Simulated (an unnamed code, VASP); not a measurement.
**Two plane-wave programs on HgSe**

INCAR

```
ALGO = Normal
EDIFF = 1E-6
ENCUT = 520
GGA = CA
ISIF = 2
ISMEAR = -1
LASPH = T
LCHARG = F
LREAL = F
LWAVE = F
NBANDS = 16
NELM = 60
PREC = Accurate
SIGMA = 0.05
```

The input KPOINTS:

```
k-points
0
Gamma
  8 8 8
```

File POSCAR:

```
HgSe
1.0
    0.0000000000      3.0390000000      3.0390000000
    3.0390000000      0.0000000000      3.0390000000
    3.0390000000      3.0390000000      0.0000000000
Hg Se
1 1
Direct
    0.0000000000      0.0000000000      0.0000000000
    0.7500000000      0.7500000000      0.7500000000
```

KPOINTS_OPT

```
path GXWKGLUWLK,UX
10
line-mode
reciprocal
 0.0000000000  0.0000000000  0.0000000000  G
 0.5000000000  0.0000000000  0.5000000000  X

 0.5000000000  0.0000000000  0.5000000000  X
 0.5000000000  0.2500000000  0.7500000000  W

 0.5000000000  0.2500000000  0.7500000000  W
 0.3750000000  0.3750000000  0.7500000000  K

 0.3750000000  0.3750000000  0.7500000000  K
 0.0000000000  0.0000000000  0.0000000000  G

 0.0000000000  0.0000000000  0.0000000000  G
 0.5000000000  0.5000000000  0.5000000000  L

 0.5000000000  0.5000000000  0.5000000000  L
 0.6250000000  0.2500000000  0.6250000000  U

 0.6250000000  0.2500000000  0.6250000000  U
 0.5000000000  0.2500000000  0.7500000000  W

 0.5000000000  0.2500000000  0.7500000000  W
 0.5000000000  0.5000000000  0.5000000000  L

 0.5000000000  0.5000000000  0.5000000000  L
 0.3750000000  0.3750000000  0.7500000000  K

 0.6250000000  0.2500000000  0.6250000000  U
 0.5000000000  0.0000000000  0.5000000000  X
```

input.yaml

```yaml
crystal:
  lattice:
    - [0.0, 3.039, 3.039]
    - [3.039, 0.0, 3.039]
    - [3.039, 3.039, 0.0]
  atoms:
    - { symbol: Hg, position: [0.0, 0.0, 0.0] }
    - { symbol: Se, position: [0.75, 0.75, 0.75] }
hamiltonian:
  xc: lda
  pseudopotentials: { kind: paw }
kpoints:
  mp_grid: { grid: [8, 8, 8] }
  band_path:
    path:
      - [[0.0, 0.0, 0.0], [0.5, 0.0, 0.5], [0.5, 0.25, 0.75], [0.375, 0.375, 0.75], [0.0, 0.0, 0.0], [0.5, 0.5, 0.5], [0.625, 0.25, 0.625], [0.5, 0.25, 0.75], [0.5, 0.5, 0.5], [0.375, 0.375, 0.75]]
      - [[0.625, 0.25, 0.625], [0.5, 0.0, 0.5]]
    npoints: 14
scf:
  occupations: { method: fermi_dirac, width: 0.05 }
  n_extra_bands: 6
output:
  forces: true
  stress: true
  eigenvalues: true
  fatbands: true
```

Alike in both runs: task band structure; functional LDA; k mesh 8 × 8 × 8; occupations fermi-dirac, width 0.05 eV; no spin polarisation.

```csv
,VASP,unnamed code
version,VASP 6.6.1,unnamed code
potentials or method,"VASP PAW LDA potentials, release 64 (Hg, Se)",unnamed-code PAW
plane-wave cutoff (eV),520,420
valence electrons in the cell,18,36
```

```tsv
	VASP	unnamed code	unnamed code less VASP
gap on the k mesh at the Fermi level (eV)	none	none	-
pressure (GPa)	0.1	-0.4	-0.48
```

A gap of «none» marks a metal or a gap that the smearing closes. The two sets of potentials don't hold the same shells in valence.

Caveats: spin-orbit coupling is left out, which moves the levels of the heavy elements; the PAW data sets come from PBE, with cores solved anew for the run's functional, which leaves a small shift of forces and pressure (unnamed code).

How long it took:

- unnamed code: 11 s of wall time on 2 threads of an Intel Xeon at 2.5 GHz (Skylake/Cascade Lake), started by `dft run input.yaml --threads 2 --pin off --max-ram 5632MiB --backend cpu --events-out ev --progress --plain --runs-dir out`.

Each run was timed once on a host shared with other jobs, which can slow it. A run may also have computed things that aren't shown. The unnamed code was a development build.
